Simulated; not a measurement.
# Al5C3N: Electric field gradients

The cell is a structure deposited in the COD, ions relaxed with PBE at fixed cell.

Space group P6_3mc (No. 186); a = 3.2810, c = 21.6700 Å, γ = 120.00°.

| site | Wyckoff | site symmetry | x | y | z |
| --- | --- | --- | --- | --- | --- |
| Al1 | 2a | 3m. | 0.0000 | 0.0000 | 0.1591 |
| Al3 | 2b | 3m. | 0.3333 | 0.6667 | 0.2626 |
| Al5 | 2b | 3m. | 0.3333 | 0.6667 | 0.0446 |
| Al7 | 2a | 3m. | 0.0000 | 0.0000 | 0.3476 |
| Al9 | 2b | 3m. | 0.3333 | 0.6667 | 0.4528 |
| C11 | 2a | 3m. | 0.0000 | 0.0000 | 0.0020 |
| C13 | 2a | 3m. | 0.0000 | 0.0000 | 0.2489 |
| C15 | 2b | 3m. | 0.3333 | 0.6667 | 0.3657 |
| N | 2b | 3m. | 0.3333 | 0.6667 | 0.1297 |

One atom of each set is listed.

Level of theory: DFT, PBE, plane waves and PAW, scalar-relativistic, 420 eV cutoff, Γ-centred 12×12×2 k-points, Fermi–Dirac smearing 0.05 eV.

V_zz is the principal component of the electric field gradient with the largest magnitude, η = (V_xx − V_yy)/V_zz and C_Q = eQV_zz/h.

²⁷Al: I = 5/2, Q = 146.6 mb; ¹⁴N: I = 1, Q = 20.44 mb. Quadrupole moments are those of Pyykkö's year-2017 table.

Question: What field gradients does the calculation give at each kind of site?

Answer: 

| site | atoms | first shell | V_zz (10²¹ V/m²) | η | C_Q (MHz) |
| --- | --- | --- | --- | --- | --- |
| Al1 | 2 | 1 C at 1.95 Å, 3 N at 2.00 Å | -2.17 | 0.00 | -7.71 |
| Al3 | 2 | 4 C at 1.92–2.24 Å; also 1 N at 2.88 Å | 6.43 | 0.00 | 22.8 |
| Al5 | 2 | 1 N at 1.84 Å, 3 C at 2.11 Å | -3.33 | 0.00 | -11.8 |
| Al7 | 2 | 4 C at 1.93–2.14 Å; also 1 C at 3.35 Å | 4.19 | 0.00 | 14.9 |
| Al9 | 2 | 4 C at 1.89–2.17 Å | -4.66 | 0.00 | -16.5 |
| C11 | 2 | 6 Al at 2.11–2.17 Å | -0.43 | 0.00 | – |
| C13 | 2 | 5 Al at 1.92–2.14 Å | 1.26 | 0.00 | – |
| C15 | 2 | 5 Al at 1.89–2.24 Å | 1.46 | 0.00 | – |
| N | 2 | 4 Al at 1.84–2.00 Å; also 1 Al at 2.88 Å | -0.88 | 0.00 | -0.436 |

An axis of threefold or higher order runs through Al1, Al3, Al5, Al7, Al9 and C11 and others, so V_zz lies along it and η is zero.

C has no stable isotope with a ground-state quadrupole moment in the table, so no C_Q is given.

With a gap of 0.8 eV on this mesh, small gradients can still move by 0.1 × 10²¹ V/m² or more as the k-mesh gets denser. The database positions were far from equilibrium, so the relaxed structure may not be the compound's real one.

A run of the calculation behind this (18 atoms in its input) took 1.8 min on one thread of Intel Xeon 6975P-C (Granite Rapids). The command was `dft run input.yaml --threads 1 --pin off --max-ram 2560MiB --backend cpu --events-out ev --progress --plain --runs-dir out`. The host was shared, so the time is rough. The program was a development build.
